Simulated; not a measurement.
A 6-atom cell of YOF (P4/nmm) from a materials database, relaxed with r2SCAN, was run under altered settings. All numbers are computed, without spin polarisation but where a row says otherwise.

```yaml
crystal:
  lattice:
    - [3.83313, 0.00000, 0.00000]
    - [0.00000, 3.83313, 0.00000]
    - [0.00000, 0.00000, 5.45014]
  atoms:
    - { symbol: Y, position: [0.50000, 0.00000, 0.71133] }
    - { symbol: Y, position: [0.00000, 0.50000, 0.28867] }
    - { symbol: O, position: [0.00000, 0.00000, 0.50000] }
    - { symbol: O, position: [0.50000, 0.50000, 0.50000] }
    - { symbol: F, position: [0.50000, 0.50000, 0.00000] }
    - { symbol: F, position: [0.00000, 0.00000, 0.00000] }
```

The base run's other keys:
```yaml
kpoints:
  mp_grid: { grid: [4, 4, 4] }
hamiltonian:
  xc: pbe
scf:
  occupations: { method: fixed }
  n_extra_bands: 5
```

It takes 7 iterations with 1539 plane waves at 420 eV and 18 k points, and leaves a mean stress of +2.89 GPa. The gap over this mesh is 5.115 eV. It ran on 4 threads of Arm Neoverse V1, on a shared host.

Outcomes, with energy and stress as changes against the base:
```csv
setting,outcome,ΔF (meV/atom),Δ mean stress (GPa),gap on the mesh (eV),iterations,wall time
hamiltonian.xc: r2scan (cutoff then 500 eV),converged,–,-2.87,5.591,7,2.3 s
basis.xc_grid: 3,converged,0.0,0.00,5.115,7,1 s
scf.occupations: cold 0.2,converged,0.0,0.00,5.115,7,0.92 s
scf.occupations: fermi_dirac 0.2,converged,0.0,0.00,5.115,7,0.93 s
"kpoints.mp_grid.grid: [2, 2, 2]",converged,+31,+0.86,5.184,7,0.49 s
scf.occupations: gaussian 0.5,converged,0.0,0.00,5.115,7,0.92 s
scf.occupations: methfessel_paxton 0.05,converged,0.0,0.00,5.115,7,0.92 s
basis.ecutwfc: 350,"converged, warned",+66,+0.06,5.108,7,0.71 s
scf.mixing.ndim: 1,converged,0.0,0.00,5.115,16,1.3 s
"kpoints.mp_grid.shift: [0.5, 0.5, 0.5]",converged,0.0,-0.01,5.421,7,0.53 s
basis.ecutwfc: 200,"converged, warned",+5846,-2.86,4.670,9,0.53 s
scf.convergence.dr2_threshold: 1.0,"converged, warned",0.0,0.0,5.115,6,0.99 s
```
A dash marks a value that wasn't obtained or can't be compared. Stress is positive in compression. The base took 0.95 s.

- hamiltonian.xc: r2scan. The cutoff follows the functional, from 420 to 500 eV. The mean stress moves by -2.87 GPa and the gap on the mesh by +0.476 eV (to 5.591). It's another functional on the same cell, so totals aren't comparable.
- kpoints.mp_grid.grid: [2, 2, 2]. The free energy moves by +31 meV an atom, the mean stress by +0.86 GPa and the gap on the mesh by +0.069 eV (to 5.184). The gap changes mostly because other points are sampled; a mesh that misses a band edge overestimates it. The mesh is too coarse.
- basis.ecutwfc: 350. 1197 plane waves in place of 1539. The free energy moves by +66 meV an atom, the mean stress by +0.06 GPa and the gap on the mesh by -0.007 eV (to 5.108). The basis is too small: these are errors of the cutoff. Warned: cutoff below recommended.
- kpoints.mp_grid.shift: [0.5, 0.5, 0.5]. The free energy moves by 0.0 meV an atom, the mean stress by -0.01 GPa and the gap on the mesh by +0.306 eV (to 5.421). The gap changes mostly because other points are sampled; a mesh that misses a band edge overestimates it.
- basis.ecutwfc: 200. 513 plane waves in place of 1539. The free energy moves by +5846 meV an atom, the mean stress by -2.86 GPa and the gap on the mesh by -0.445 eV (to 4.670). The basis is too small: these are errors of the cutoff. Warned: cutoff below recommended.
- scf.convergence.dr2_threshold: 1.0. It converges in 6 iterations against the base's 7. Even so loose a threshold leaves the results unchanged here, which can't be counted on. Warned: force scf threshold loose, stress scf threshold loose.

Within 1 meV an atom, 0.1 GPa and 0.005 eV of the base stay: basis.xc_grid: 3; scf.occupations: cold 0.2; scf.occupations: fermi_dirac 0.2; scf.occupations: gaussian 0.5; scf.occupations: methfessel_paxton 0.05; scf.mixing.ndim: 1; scf.convergence.dr2_threshold: 1.0.
